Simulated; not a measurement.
# LiPt: a minimum-energy path by PAW and LAPW

Aim: the energy along a path in LiPt (path to the inverted structure), by PAW and LAPW. All periodic images move together. Both runs start alike, so that frozen cores can be judged against all electrons.

Method: DFT r²SCAN, scalar-relativistic.

## (1) The starting structure

The cell holds 2 atoms (LiPt): a = 2.728 Å, b = 2.728 Å, c = 4.226 Å, α = 90.00°, β = 90.00°, γ = 120.00°.

Structure file:

```
CELL_PARAMETERS angstrom
2.72800 0.00000 0.00000
-1.36400 2.36252 0.00000
0.00000 0.00000 4.22600
ATOMIC_POSITIONS crystal
Li 0.00000 0.00000 0.50000
Pt 0.66667 0.33333 0.00000
```

The cell comes from a crystallographic database entry that wasn't checked; take it as a given geometry, which may be far from equilibrium.

## (2) Frozen-core PAW

The input, input.yaml:

```yaml
crystal:
  lattice:
    - [2.728, 0.0, 0.0]
    - [-1.364, 2.3625173015, 0.0]
    - [0.0, 0.0, 4.226]
  atoms:
    - { symbol: Li, position: [0.0, 0.0, 0.5] }
    - { symbol: Pt, position: [0.6666666667, 0.3333333333, 0.0] }
kpoints:
  mp_grid: { grid: [9, 9, 5] }
scf:
  occupations: { method: fermi_dirac, width: 0.05 }
hamiltonian:
  xc: r2scan
  pseudopotentials: { kind: paw }
output:
  forces: true
neb:
  images: 3
  f_tol: 0.05
  max_iterations: 40
  relax_end_points: true
  final_atoms:
    - { symbol: Li, position: [0.1666666667, -0.1666666667, 0.5] }
    - { symbol: Pt, position: [0.5, 0.5, 0.0] }
```

On the command line:

```
$ dft run input.yaml --threads 4 --pin off --max-ram 4096MiB --backend cpu --events-out ev --progress --plain --runs-dir out
```

The program printed (excerpt; [...] marks lines left out):

```text
Warning: neb: disabling space-group detection — the band's intermediate images generally break the endpoint symmetry, so no spatial operation reduces the k-mesh or symmetrises the density, except that a semilocal band can use its path's symmetry ahead of convergence; time reversal is [...]
Pseudopotentials: kind: paw
Pseudopotential: Li, paw, valence charge 3, recommended cutoff 500 eV (meta_gga)
Pseudopotential: Pt, paw, valence charge 18, recommended cutoff 500 eV (meta_gga)
Functional definition: r2SCAN
[...]
parallel-image band execution: 3 concurrent image workers
NEB image 0
Crystal: 2 atoms, lattice volume = 27.236 Å³
Basis set: ecut = 500 eV, 687 PW (Γ), exchange–correlation on 80×80×128 points (64 copies of the dense FFT grid, shifted against one another)
Bands: 15, of which v1, the nominal top of the filled ones, is band 11 counted from 1 (10 counted from 0)
Symmetry: 1 space group operations
k-points: 203 of 405 (time reversal used)
[...]
SCF iter   1: F=-12743.189340 eV  HF=-12743.183079 eV  |F-HF|=6.26e-3  |Δ(HF+E_count)|=         —  Δρ=1.07e-2  dr2=4.38e-2  dr2_τ=1.91e-2  ethr=1.77e-3  ⟨swp⟩=5.7  Hψ=15972  notcnv=0
[...]
NSCF: frozen V_eff on 203 k-points
NEB image 4
[...]
SCF iter   3: F=-12743.213478 eV  HF=-12743.214928 eV  |F-HF|=1.45e-3  |Δ(HF+E_count)|=   7.31e-4  Δρ=2.06e-3  dr2=2.01e-3  dr2_τ=1.61e-4  ethr=6.11e-5  ⟨swp⟩=2.0  Hψ=5544  notcnv=0  defer=50
[...]
NSCF: frozen V_eff on 203 k-points
NEB end point (image 0): max|allowed force component| = 1.242e-5 eV/Å (the criterion of neb.relax_end_points is 1.000e-2)
NEB end point (image 4): max|allowed force component| = 7.775e-6 eV/Å (the criterion of neb.relax_end_points is 1.000e-2)
NEB image 0, for its relaxation
[...]
NEB image 0, for its relaxation
[...]
NEB image 0, for its relaxation
[...]
NEB image 0, for its relaxation
[...]
NEB image 0, for its relaxation
[...]
NEB image 0, for its relaxation
[...]
NEB image 0, for its relaxation
[...]
NEB image 0, for its relaxation
[...]
NEB image 0
[...]
NSCF: frozen V_eff on 203 k-points
NEB end point (image 0): relaxed in 61 SCF iterations, -0.000000 eV lower, largest move of an atom 0.000 Å; tested for a saddle point, 0 escaped on the way
NEB image 4, for its relaxation
[...]
NEB image 4, for its relaxation
[...]
NEB image 4, for its relaxation
[...]
NEB image 4, for its relaxation
[...]
NEB image 4, for its relaxation
[...]
[...]
```

## (3) More of the same log: path to the inverted structure

The log, continued (excerpt; [...] marks lines left out):

```text
[...]
NEB image 4, for its relaxation
[...]
NEB image 4, for its relaxation
[...]
NEB image 4, for its relaxation
[...]
NEB image 4
[...]
NSCF: frozen V_eff on 203 k-points
NEB end point (image 4): relaxed in 61 SCF iterations, -0.000000 eV lower, largest move of an atom 0.000 Å; tested for a saddle point, 0 escaped on the way
NEB image 1
Symmetry: 4 space group operations
k-points: 75 of 405 (time reversal used)
[...]
NEB image 2
[...]
NEB image 3
[...]
  forward barrier  = 0.085871 eV
  backward barrier = 0.085871 eV
  lagrangian_above_aufbau_ev (what the smearing adds, to first order; not taken off the barriers): saddle image -0.002341 eV, end points -0.003803 and -0.003803 eV
  climbing image's point = a first-order saddle point (lowest curvatures found: -1.18 and 4.32 eV/Å²)
  energies are F+E_penalty+E_count in eV, relative to image 0
  image     s (Å)  Δ vs image 0  max|band force component| (eV/Å)
      0    0.0000      0.000000                                 —
      1    0.2784      0.046428                          4.788e-8
  *   2    0.5569      0.085871                          1.517e-6
      3    0.8353      0.046428                          4.481e-8
      4    1.1137     -0.000000                                 —
  saddle-point geometry (image 2):
  cell:  # Å, volume = 27.2363 Å³
    - [2.728, 0.0, 0.0]
    - [-1.364, 2.3625173015, 0.0]
    - [0.0, 0.0, 4.226]
  atoms:
    - { symbol: Li, position: [0.08333333335000001, -0.08333333335, 0.5] }
    - { symbol: Pt, position: [0.58333333335, 0.41666666665, 0.0] }
```

Wall time 4.3 min (4 threads of Arm Neoverse N1, shared host); peak memory 0.93 GiB.

## (4) The band, image by image

Images 0 and 4 are the ends. Energies count from image 0; the path length is the program's own measure over all atoms.

| image | path (Å) | energy (eV) | Li1 x y z (Å) | Pt2 x y z (Å) | band force (eV/Å) |
| --- | --- | --- | --- | --- | --- |
| 0 | 0.000 | 0.0000 | 0.00 0.00 2.11 | 1.36 0.79 0.00 | - |
| 1 | 0.278 | 0.0464 | 0.17 -0.10 2.11 | 1.19 0.89 0.00 | 0.000 |
| 2* | 0.557 | 0.0859 | 0.34 -0.20 2.11 | 1.02 0.98 0.00 | 0.000 |
| 3 | 0.835 | 0.0464 | 0.51 -0.30 2.11 | 0.85 1.08 0.00 | 0.000 |
| 4 | 1.114 | 0.0000 | 0.68 -0.39 2.11 | 0.68 1.18 0.00 | - |

The star marks the climbing image.

image, energy (eV) and a bar:
```
        0      0.000 
        1      0.046 ################
        2      0.086 ##############################
        3      0.046 ################
        4      0.000
```

The band as a trajectory file:

```xyz
2
Lattice="2.728 0.000 0.000 -1.364 2.363 0.000 0.000 0.000 4.226" Properties=species:S:1:pos:R:3 pbc="T T T" image=0 dE=0.0000
Li    0.000    0.000    2.113
Pt    1.364    0.788    0.000
2
Lattice="2.728 0.000 0.000 -1.364 2.363 0.000 0.000 0.000 4.226" Properties=species:S:1:pos:R:3 pbc="T T T" image=1 dE=0.0464
Li    0.170   -0.098    2.113
Pt    1.193    0.886    0.000
2
Lattice="2.728 0.000 0.000 -1.364 2.363 0.000 0.000 0.000 4.226" Properties=species:S:1:pos:R:3 pbc="T T T" image=2 dE=0.0859
Li    0.341   -0.197    2.113
Pt    1.023    0.984    0.000
2
Lattice="2.728 0.000 0.000 -1.364 2.363 0.000 0.000 0.000 4.226" Properties=species:S:1:pos:R:3 pbc="T T T" image=3 dE=0.0464
Li    0.511   -0.295    2.113
Pt    0.852    1.083    0.000
2
Lattice="2.728 0.000 0.000 -1.364 2.363 0.000 0.000 0.000 4.226" Properties=species:S:1:pos:R:3 pbc="T T T" image=4 dE=0.0000
Li    0.682   -0.394    2.113
Pt    0.682    1.181    0.000
```

## (5) Full-potential LAPW

input.yaml: that of step 2 with these lines changed.

```diff
@@ -14,3 +14,3 @@
   xc: r2scan
-  pseudopotentials: { kind: paw }
+  pseudopotentials: { kind: all_electron, lapw: { basis_error: 0.001 } }
 output:
```

On the command line:

```
$ dft run input.yaml --threads 4 --pin off --max-ram 4096MiB --backend cpu --events-out ev --progress --plain --runs-dir out
```

The program printed (excerpt; [...] marks lines left out):

```text
Warning: neb: disabling space-group detection — the band's intermediate images generally break the endpoint symmetry, so no spatial operation reduces the k-mesh or symmetrises the density, except that a semilocal band can use its path's symmetry ahead of convergence; time reversal is [...]
LAPW: plane waves up to 8.902 Å⁻¹, error target 1.0e-3 eV per atom; small_component_spin mean_spin; Li in spheres of 1.233 Å, 3 of its electrons in bands, Dirac shells []; Pt in spheres of 1.323 Å, 42 of its electrons in bands, Dirac shells []
[...]
Pseudopotentials: kind: all_electron
Pseudopotential: Li, LAPW, valence charge 3, Koelling and Harmon's equation, gaussian nucleus
Pseudopotential: Pt, LAPW, valence charge 42, Koelling and Harmon's equation, gaussian nucleus
Functional definition: r2SCAN
[...]
parallel-image band execution: 3 concurrent image workers
[...]
NSCF: frozen V_eff on 203 k-points
the basis was enlarged: its passes take 6.0 MiB over the memory plan, 4 of 4 planned eigensolver slots
NEB end point (image 4): relaxed in 57 SCF iterations, -0.000000 eV lower, largest move of an atom 0.000 Å; tested for a saddle point, 0 escaped on the way
NEB image 1
Symmetry: 2 space group operations
[...]
the basis was enlarged: its passes take 6.2 MiB over the memory plan, 1 of 1 planned eigensolver slots
[...]
NEB image 2
[...]
the basis was enlarged: its passes take 6.2 MiB over the memory plan, 1 of 1 planned eigensolver slots
[...]
NEB image 3
[...]
the basis was enlarged: its passes take 6.2 MiB over the memory plan, 2 of 2 planned eigensolver slots
[...]
NEB iter   1: max|band force component| = 4.491e-7 eV/Å  barrier→ = 0.0858 eV  barrier← = 0.0858 eV  CI = image 2  Δτ_max = 0.0000 Å  (44 SCF iters)
NEB image 1
[...]
NEB image 2
[...]
[...]
```

## (6) The log goes on: path to the inverted structure, LAPW in place of PAW files

The log, continued (excerpt; [...] marks lines left out):

```text
[...]
NEB image 3
[...]
NEB image 1
NSCF: frozen V_eff on 203 k-points
NEB image 3
NSCF: frozen V_eff on 203 k-points
NEB image 2
NSCF: frozen V_eff on 203 k-points
[...]
NEB image 2, as the band closes
[...]
NEB point 1 about image 2
[...]
NEB point 2 about image 2
[...]
NEB point 3 about image 2
the walk goes on from step 1 on a new basis, cutoff 301.9 eV. Why: the LAPW basis doesn't serve this geometry: the muffin-tin spheres of Li and Pt overlap: the atoms stand 2.439 Å apart, and the radii add up to 2.440 Å
parallel-image band execution: 3 concurrent image workers
[...]
  forward barrier  = 0.085784 eV
  backward barrier = 0.085784 eV
  lagrangian_above_aufbau_ev (what the smearing adds, to first order; not taken off the barriers): saddle image -0.002281 eV, end points -0.003860 and -0.003860 eV
  climbing image's point = a first-order saddle point (lowest curvatures found: -1.18 and 4.31 eV/Å²)
  energies are F+E_penalty+E_count in eV, relative to image 0
  image     s (Å)  Δ vs image 0  max|band force component| (eV/Å)
      0    0.0000      0.000000                                 —
      1    0.2784      0.046382                          1.186e-7
  *   2    0.5569      0.085784                          1.869e-7
      3    0.8353      0.046382                          5.420e-8
      4    1.1137      0.000000                                 —
  saddle-point geometry (image 2):
  cell:  # Å, volume = 27.2363 Å³
    - [2.728, 0.0, 0.0]
    - [-1.364, 2.3625173015, 0.0]
    - [0.0, 0.0, 4.226]
  atoms:
    - { symbol: Li, position: [0.08333333335000001, -0.08333333335, 0.5] }
    - { symbol: Pt, position: [0.58333333335, 0.41666666665, 0.0] }
```

Run time: 23 min. Hardware: 4 threads of Arm Neoverse N1, shared host; peak memory 2.1 GiB.

## (7) Images and barrier

Images 0 and 4 are the ends. Energies count from image 0; the path length is the program's own measure over all atoms.

| image | path (Å) | energy (eV) | Li1 x y z (Å) | Pt2 x y z (Å) | band force (eV/Å) |
| --- | --- | --- | --- | --- | --- |
| 0 | 0.000 | 0.0000 | 0.00 0.00 2.11 | 1.36 0.79 0.00 | - |
| 1 | 0.278 | 0.0464 | 0.17 -0.10 2.11 | 1.19 0.89 0.00 | 0.000 |
| 2* | 0.557 | 0.0858 | 0.34 -0.20 2.11 | 1.02 0.98 0.00 | 0.000 |
| 3 | 0.835 | 0.0464 | 0.51 -0.30 2.11 | 0.85 1.08 0.00 | 0.000 |
| 4 | 1.114 | 0.0000 | 0.68 -0.39 2.11 | 0.68 1.18 0.00 | - |

The star marks the climbing image.

image, energy (eV) and a bar:
```
        0      0.000 
        1      0.046 ################
        2      0.086 ##############################
        3      0.046 ################
        4      0.000
```

## (8) What came out

| quantity | value |
| --- | --- |
| PAW: barrier forwards | 0.086 eV |
| PAW: barrier backwards | 0.086 eV |
| PAW: second end relative to first | 0.000 eV |
| PAW: highest image | 2 of 0 to 4, climbing |
| PAW: band iterations | 2 |
| LAPW: barrier forwards | 0.086 eV |
| LAPW: barrier backwards | 0.086 eV |
| LAPW: second end relative to first | 0.000 eV |
| LAPW: highest image | 2 of 0 to 4, climbing |
| LAPW: band iterations | 2 |

In words: PAW: Along this path the system climbs 0.086 eV from the first end (3 kT at 300 K). The two ends lie within 1 meV of each other. One curvature at the top is negative and the next is not: a first-order saddle point. LAPW: The barrier from the first end is 0.086 eV, 3 times kT at 300 K. The highest points differ by 0 meV between the methods. Since every periodic image moves, this is not the barrier of a lone defect. LAPW took about 5 times as long as PAW (23 min against 4.3 min, on a shared host and with the outputs that each input asks for).
